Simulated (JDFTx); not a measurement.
NbB2:

```
Nb B
1.0
     3.08600    0.00000    0.00000
    -1.54300    2.67255    0.00000
     0.00000    0.00000    3.30600
Nb B
1 2
Cartesian
  0.0000 0.0000 0.0000
  1.5430 0.8909 1.6530
  0.0000 1.7817 1.6530
```

* Program: JDFTx 1.7.0 (patched build)
* Task: single point
* Functional: PBEsol
* Potentials or basis: PseudoDojo-SR-PBEsol-0.4.1-standard with smoothed tails
* Cutoff: 1116 eV
* Density cutoff: 8925 eV
* k mesh: 10 × 10 × 8
* Occupations: fermi-dirac, width 0.05 eV
* Spin: no spin polarisation

On this cell: pressure 1.0 GPa; largest force under 0.003 eV/Å; band gap on the k mesh none (metal or under the smearing width).

The same run follows on a disturbed copy (atoms moved at random, drawn with an rms of 0.05 Å):

```xyz
3
Lattice="3.0860 0.0000 0.0000 -1.5430 2.6726 0.0000 0.0000 0.0000 3.3060" Properties=species:S:1:pos:R:3 pbc="T T T"
Nb    0.0032   -0.0156    0.0345
B     1.5285    0.8822    1.6358
B     0.0390    1.7519    1.7127
```

**Question.** What changes?

**Answer.** The energy (extrapolated to zero smearing) moves by +13.8 meV/atom; pressure 1.5 GPa; largest force 0.942 eV/Å; band gap on the k mesh none (metal or under the smearing width).

Forces on the atoms (eV/Å):
```
Nb   0.104 -0.040 -0.204
B    0.693 -0.305  0.561
B   -0.797  0.344 -0.356
```

Stress tensor (GPa, compression positive):
```
 2.53 -0.31  0.09
-0.31  2.14 -0.03
 0.09 -0.03 -0.13
```

Caveats: the empty levels aren't tightly converged.

Time and hardware: of two timed runs behind this (PBEsol single point; inputs of 3 atoms), the shorter needed 60 s of wall time and the longer 5.7 min, on one thread of Intel Xeon 6975P-C (Granite Rapids). Launch command: `jdftx -c 1 -i NbB2.in -o NbB2.out`. The hosts were shared with other jobs, which can slow a run.
